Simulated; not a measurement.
**SnSb (Stistaite): single point with PBE**

The system is SnSb (Stistaite).

```
Sb Sn
1.0
     2.15341    1.24327    3.57375
    -2.15341    1.24327    3.57375
     0.00000   -2.48655    3.57375
Sb Sn
1 1
Direct
  0.50000 0.50000 0.50000
  0.00000 0.00000 0.00000
```

| Item | Value |
| --- | --- |
| Program | unnamed code |
| Task | single point |
| Functional | PBE |
| Potentials or basis | all-electron LAPW, scalar-relativistic |
| Cutoff | 203 eV (chosen from the basis error) |
| Basis error allowed | 0.001 eV/atom |
| k mesh | 8 × 8 × 8 |
| Occupations | gaussian, width 0.019 eV |
| Spin | no spin polarisation |

The pressure is 1.7 GPa.

Stress tensor (GPa, compression positive):
```
2.09 0.00 0.00
0.00 2.09 0.00
0.00 0.00 1.04
```

Levels at points of the mesh, in eV from the Fermi level:
| k point | band 19 | band 20 | band 21 | band 22 | band 23 | band 24 | band 25 | band 26 | band 27 |
| --- | --- | --- | --- | --- | --- | --- | --- | --- | --- |
| (0.00, 0.00, 0.00) | -11.69 | -2.32 | -0.87 | -0.67 | -0.67 | 4.62 | 4.62 | 4.68 | 5.35 |
| (0.00, 0.00, -0.50) | -9.48 | -7.99 | -0.19 | -0.12 | 0.90 | 0.99 | 1.30 | 1.64 | 9.45 |
| (0.00, -0.50, -0.50) | -9.10 | -5.46 | -5.10 | -2.91 | -2.78 | 2.60 | 6.88 | 6.92 | 9.19 |
| (-0.50, -0.50, -0.50) | -9.54 | -8.06 | -0.06 | -0.06 | 1.06 | 1.06 | 1.44 | 1.80 | 9.38 |

Run time: 16 s on 1 thread of Intel(R) Xeon(R) Processor @ 2.70GHz, on a shared host, peak memory 0.43 GiB.

The run has no spin-orbit coupling, so splittings on Sb are missing.
